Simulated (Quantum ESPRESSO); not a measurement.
# NbTe2 under changes of volume

One of the cells (28.563 Å³/atom); the others are scaled copies at fixed shape and fractional positions:

```
CELL_PARAMETERS angstrom
3.72046 0.00000 0.00000
-1.86023 3.22202 0.00000
0.00000 0.00000 7.14827
ATOMIC_POSITIONS crystal
Te 0.33333 0.66667 0.25437
Te 0.66667 0.33333 0.74563
Nb 0.00000 0.00000 0.00000
```

Measurements of this composition are mostly on another form, of space group No. 12.

```yaml
Program: Quantum ESPRESSO 7.5
Functional: LDA
Potentials_or_basis: GBRV 1.5 LDA
Cutoff: 612 eV
Density_cutoff: 4898 eV
k_mesh: 8 × 8 × 4
Occupations: fermi-dirac, width 0.05 eV
Spin: no spin polarisation
```

| volume (Å³/atom) | energy over the lowest point (meV/atom) | pressure (GPa) | largest force (eV/Å) |
| --- | --- | --- | --- |
| 26.849 | 0.00 | 0.0 | 0.489 |
| 27.421 | 3.08 | -1.8 | 0.216 |
| 27.992 | 12.24 | -3.4 | 0.036 |
| 28.563 | 26.83 | -4.8 | 0.271 |
| 29.134 | 46.29 | -6.1 | 0.487 |
| 29.706 | ? | ? | ? |
| 30.277 | 97.60 | -8.3 | 0.875 |

What does the run at 29.706 Å³/atom give?

Energy over the lowest point 70.03 meV/atom; pressure -7.3 GPa; largest force 0.689 eV/Å.

Worked out: A Birch-Murnaghan fit of order 3 (a polynomial in V^(-2/3)) to the other rows has its minimum at 26.87 Å³/atom with B0 = V·E''(V) = 90 GPa and B' = 4.5 at fixed shape and positions, which overstates the stiffness. It gives 70.05 meV/atom at 29.706 Å³/atom, against the run's 70.03, and -dE/dV = -7.2 GPa, against -7.3.

Energies are extrapolated to zero smearing.

Run times: 7 timed runs behind this (LDA single point; inputs of 3 atoms) took 21 to 23 s of wall time each (median 22 s), on 2 MPI ranks of Arm Neoverse V1. Launch command: `OMP_NUM_THREADS=1 mpirun -n 2 pw.x -nk 2 -in pw.in > pw.out`. The hosts were shared with other jobs, which can slow a run.
